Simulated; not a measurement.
Runs of the program on EuTiO3. Symmetry: Pm-3m, No. 221, cubic system. Conventional cell: a = 3.905 Å, b = 3.905 Å, c = 3.905 Å, α = 90.00°, β = 90.00°, γ = 90.00°. Eu (site symmetry m-3m) has 12 O at 2.76 Å as nearest neighbours. Ti (site symmetry m-3m) is surrounded by 6 O at 1.95 Å. O (site symmetry 4/mmm) is surrounded by 2 Ti at 1.95 Å.

```csv
task,level,cutoff (eV),basis error allowed,pressure (GPa),moment (μB)
band structure,PBEsol,377,0.002 eV/atom,-3.9,6.86
band structure,LDA,376,0.002 eV/atom,(a),6.85
band structure,r2SCAN,376,0.002 eV/atom,-0.9,6.92
single point,PBEsol,407,0.001 eV/atom,-3.9,6.86
```

Alike in all rows: potentials or basis all-electron LAPW, scalar-relativistic; spin collinear, ferromagnetic start; cell as given; k mesh 7 × 7 × 7; smearing fermi-dirac 0.05 eV.

Problem. Estimate the missing entries.

Solution. (a) -9.4.

Caveats: an open f shell can end in a state above the lowest; a cell with one magnetic atom can't hold antiferromagnetic order, which such compounds often take.

Not every run made on this cell is shown here.

Run times: 4 timed runs behind this (inputs of 5 atoms) needed 28 s to 2.7 min of wall time each, on 4 threads of Arm Neoverse V2 or Intel Xeon at 2.5 GHz (Skylake/Cascade Lake). The hosts were shared, so the times are rough. The program was a development build.
